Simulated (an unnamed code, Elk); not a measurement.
# LaS: Fourier components of the all-electron density

```xyz
2
Lattice="0.0000 2.9210 2.9210 2.9210 0.0000 2.9210 2.9210 2.9210 0.0000" Properties=species:S:1:pos:R:3 pbc="T T T"
La    0.0000    0.0000    0.0000
S     2.9210    2.9210    2.9210
```

Atoms are numbered in the order listed.

The cell is COD entry 9008660, as deposited and not checked against the literature; nothing was relaxed. It is an old determination, and later ones may differ.

No spin–orbit coupling, which matters for the heavy atoms here.

These are results of DFT, PBE, all-electron APW+lo, Dirac cores, scalar-relativistic bands (Elk 11.2.3 with local patches), not measurements.

Sampling and basis: a Γ-centred 7×7×7 k mesh, Fermi–Dirac smearing of 0.0136 eV, R·Kmax = 8 on the mean sphere radius, lmax = 10, no spin polarisation; local orbitals for empty d or f shells were added to the species files; the unnamed code's LAPW agrees with Elk's plain run of this crystal in finding no gap (where the two part, Elk's levels and gaps are left out).

|F| is in electrons for the cell listed above (2 atoms), for atoms at rest (no thermal factor, no anomalous dispersion); h k l refer to that cell's reciprocal vectors, one member of each set of equal d and |F|.

| h k l | count | d (Å) | sin θ/λ (1/Å) | F modulus (e) |
| --- | --- | --- | --- | --- |
| 1 0 0 | 8 | 3.3729 | 0.148 | 35.90 |
| 1 0 1 | 6 | 2.9210 | 0.171 | 59.26 |
| 1 0 -1 | 12 | 2.0655 | 0.242 | 52.68 |
| 2 1 2 | 24 | 1.7614 | 0.284 | 30.91 |
| 0 2 0 | 8 | 1.6864 | 0.296 | 48.46 |
| 2 0 2 | 6 | 1.4605 | 0.342 | ? |
| 1 3 1 | 24 | 1.3402 | 0.373 | 27.52 |
| 1 2 3 | 24 | 1.3063 | 0.383 | ? |
| 3 3 2 | 24 | 1.1925 | 0.419 | 41.26 |
| 3 0 2 | 24 | 1.1243 | 0.445 | 25.12 |
| 3 0 0 | 8 | 1.1243 | 0.445 | 25.16 |
| 0 2 -2 | 12 | 1.0327 | 0.484 | ? |

Question: Fill in the row 2 0 2.

Answer: |F| = 45.46 e.

Question: Fill in the row 0 2 -2.

Answer: |F| = 38.24 e.

Question: Fill in the row 1 2 3.

Answer: |F| = 43.15 e.

Question: What is F(000)?

Answer: The number of electrons in the cell, 73.

Wall-clock with 2 atoms in the input: unnamed code, 15 s on one thread (processor not recorded). Time covers all that its run computed. The unnamed code was a development build.
